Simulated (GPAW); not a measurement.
Set up this calculation in GPAW 26.7.0, as an ASE script.

* Task: single point
* Functional: PBE
* Potentials or basis: GPAW PAW data sets (gpaw-data 1.2.1)
* Cutoff: 600 eV
* Basis: pw
* k mesh: 8 × 8 × 8
* Occupations: gaussian, width 0.05 eV
* Spin: no spin polarisation
* Maxiter: 150

The structure of Cu2S lies in Cu2S.xyz:

```xyz
3
Lattice="0.0000000000 2.7764780000 2.7764780000 2.7764780000 0.0000000000 2.7764780000 2.7764780000 2.7764780000 0.0000000000" Properties=species:S:1:pos:R:3 pbc="T T T"
Cu     1.3882390000      1.3882390000      1.3882390000
Cu     4.1647170000      4.1647170000      4.1647170000
S      0.0000000000      0.0000000000      0.0000000000
```

The cell comes from a database or a generator and needn't be the stable form of this composition.

These files were run (other wordings do the same):

run.py

```python
from ase.dft.bandgap import bandgap
from ase.io import read, write
from ase.units import GPa
from gpaw import GPAW, PW

atoms = read('Cu2S.xyz')

calc = GPAW(mode=PW(600),
            xc='PBE',
            kpts={'size': (8, 8, 8), 'gamma': True},
            occupations={'name': 'methfessel-paxton', 'order': 0, 'width': 0.05},
            nbands=28,
            convergence={'density': 1e-05, 'energy': 1e-05},
            maxiter=150,
            txt='gpaw.txt')
atoms.calc = calc
energy = atoms.get_potential_energy()
forces = atoms.get_forces()
stress = atoms.get_stress()
calc.write('gs.gpw')
write('result.traj', atoms)
print(f'Energy: {energy:.6f} eV')
print('Forces (eV/A):')
print(forces.round(4))
print('Stress (GPa):', (stress / GPa).round(3))
print('Fermi level:', round(calc.get_fermi_level(), 4), 'eV')
print(f'Gap: {bandgap(calc)[0]:.4f} eV, direct: {bandgap(calc, direct=True)[0]:.4f} eV')
```

Potentials or basis: GPAW PAW data sets (gpaw-data 1.2.1), pw.

Run with:

```bash
$ OMP_NUM_THREADS=1 python run.py
```

It gave:

* Pressure: 2.3 GPa
* Band gap on the k mesh: none (metal or under the smearing width)

Caveat: with these Cu and Au data sets, volumes or pressures lay over 1.5 % or 2 GPa off other programs in two to four cells of ten; the run has no spin polarisation.

It took 28 s on 1 thread of Arm Neoverse V1, on a shared host, peak memory 0.17 GiB.
